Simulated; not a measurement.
**A failed SCF run of YbN**

System: YbN, an experimental structure (space group Fm-3m); the cell holds 2 atoms. Source: COD entry 9008771; it may be a high-temperature, high-pressure or metastable form.

Method: DFT, PBE, PAW, plane waves, scalar-relativistic in a development build ahead of 0.2.0.

```yaml
crystal:
  lattice:
    - [0.0, 2.3926, 2.3926]
    - [2.3926, 0.0, 2.3926]
    - [2.3926, 2.3926, 0.0]
  atoms:
    - { symbol: Yb, position: [0.0, 0.0, 0.0] }
    - { symbol: "N", position: [0.5, 0.5, 0.5] }
hamiltonian:
  xc: pbe
  pseudopotentials: { kind: paw }
basis:
  ecutwfc: 420
kpoints:
  mp_grid: { grid: [7, 7, 7] }
scf:
  occupations: { method: fermi_dirac, width: 0.03 }
  lower_state_search: "off"
  algorithm: density_mixing
  max_iter: 100
  mixing: { algorithm: anderson, ndim: 1, beta: 0.7, preconditioner: kerker }
output:
  forces: true
  stress: true
```

The starting density is a sum of atomic densities corrected by a trained network, so it is already close to self-consistency.

Spin–orbit coupling is left out, so orbital moments of the f shell are missing. A semilocal functional without U tends to delocalise d and f electrons. Spin is off, though the compound may be magnetic.

The run was started with:
```sh
dft run input.yaml --threads 2 --pin off --max-ram 5120MiB --backend cpu --events-out ev --progress --plain --runs-dir out
```

Time: 14 s on 2 threads of Arm Neoverse V1 (shared host), peak memory 0.25 GiB.

```
iteration  Harris–Foulkes energy + 14182 (eV)  density residual (eV)
        1                              0.6244               4.94e-03
        2                              0.6256               1.79e-02
        3                              0.5763               3.48e-01
        4                             -0.3023               4.43e+00
        5                             -9.2738               1.78e+01
        6                            -79.3341               9.56e+02
        8                           -411.4497               1.48e+03
       10                           -382.6995               1.36e+03
       19                          -1010.0247               1.34e+03
       28                           -380.6823               1.34e+03
       37                          -1010.0160               1.34e+03
       46                           -380.6896               1.34e+03
       55                          -1010.0234               1.34e+03
       64                           -380.6860               1.34e+03
       73                          -1010.0203               1.34e+03
       82                           -380.6916               1.34e+03
       91                          -1010.0196               1.34e+03
       96                           -380.6836               1.34e+03
       97                          -1010.0141               1.34e+03
       98                           -380.6943               1.34e+03
       99                          -1010.0157               1.34e+03
      100                           -380.6963               1.34e+03
```

The run ends with: did not converge after 100 iterations: dr2 = 1.34e3 (threshold 1.00e-7), under the density mixer `anderson` [...]

Q: What is going wrong, and which changes make it converge?

A: The run falls into a cycle of 2 steps and the residual stays around 1e+03 eV: the energy estimate swings by 630 eV, as each step overshoots and the next one undoes it. The setting at fault is “linear mixing, β 0.7, Kerker”: with the default settings (MSR1 mixing, preconditioner Kerker) the same cell converges in 7 iterations, with no gap on the k-mesh. Simple mixing is stable only while β stays under 2 divided by the largest eigenvalue of the (preconditioned) dielectric matrix; here it overshoots. Changes that cure it: mixing history raised to 8 (17 iterations); a switch to direct minimisation allowed after 20 iterations, with a limit of 100 (29 iterations); β lowered to 0.175 (30 iterations). No help: preconditioner removed (cycles, last residual 4e+03 eV).
